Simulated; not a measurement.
The system is ZrS3.

```
Zr S
1.0
     5.17848    0.00000    0.00000
     0.00000    3.65162    0.00000
    -1.18822    0.00000    9.12082
Zr S
2 6
Direct
  0.71524 0.25000 0.34821
  0.28476 0.75000 0.65179
  0.47662 0.75000 0.17619
  0.52338 0.25000 0.82381
  0.76214 0.75000 0.55279
  0.23786 0.25000 0.44721
  0.12574 0.25000 0.82409
  0.87426 0.75000 0.17591
```

The cell comes from a database or a generator and needn't be the stable form of this composition.

```yaml
Program: an electronic-structure code
Task: relaxation of cell and atoms
Functional: PBEsol
Dispersion: D3(BJ)
Potentials_or_basis: built-in PAW
Cutoff: "420 eV (not typed: the program's choice for these potentials)"
k_mesh: 5 × 7 × 3
Occupations: fermi-dirac, width 0.05 eV
Spin: no spin polarisation
```

At the start: volume 21.56 Å³/atom.

Question: How do energy, volume and symmetry change on relaxing?

Answer: It ends after 7 steps and the volume is 19.14 Å³/atom (-11.2 %); space group P2_1/m (No. 11, to 0.05 Å).

Step by step:
```
step  energy change (eV)  largest force (eV/Å)  volume (Å³)
   1              0.0000                0.3134       172.47
   2             -0.1226                0.5241       149.32
   3             -0.2013                0.5484       149.17
   4             -0.2867                0.0997       152.20
   5             -0.2898                0.1225       153.10
   6             -0.2917                0.0051       153.13
   7             -0.2904                0.0052       153.13
```

Final structure:
```
Zr S
1.0
     4.98833    0.00000    0.02870
     0.00000    3.56667    0.00000
    -1.09405    0.00000    8.60056
Zr S
2 6
Direct
  0.71663 0.25000 0.34010
  0.28337 0.75000 0.65990
  0.46462 0.75000 0.16501
  0.53538 0.25000 0.83499
  0.76242 0.75000 0.55712
  0.23758 0.25000 0.44288
  0.11999 0.25000 0.84360
  0.88001 0.75000 0.15640
```

Caveat: the plane-wave basis is chosen anew once the cell has moved, so the energies of steps on either side of that aren't comparable; the PAW data sets come from PBE, with cores solved anew for the run's functional, which leaves a small shift of forces and pressure.

Run time: the PBEsol+D3(BJ) cell relaxation behind this (8 atoms in its input) took 47 s of wall time on 4 threads of Arm Neoverse N1, with a peak memory of 0.62 GiB. Launch command: `dft run input.yaml --threads 4 --pin off --max-ram 10240MiB --backend cpu --events-out ev --progress --plain --runs-dir out`. The host was shared, so the time is rough. The program was a development build.
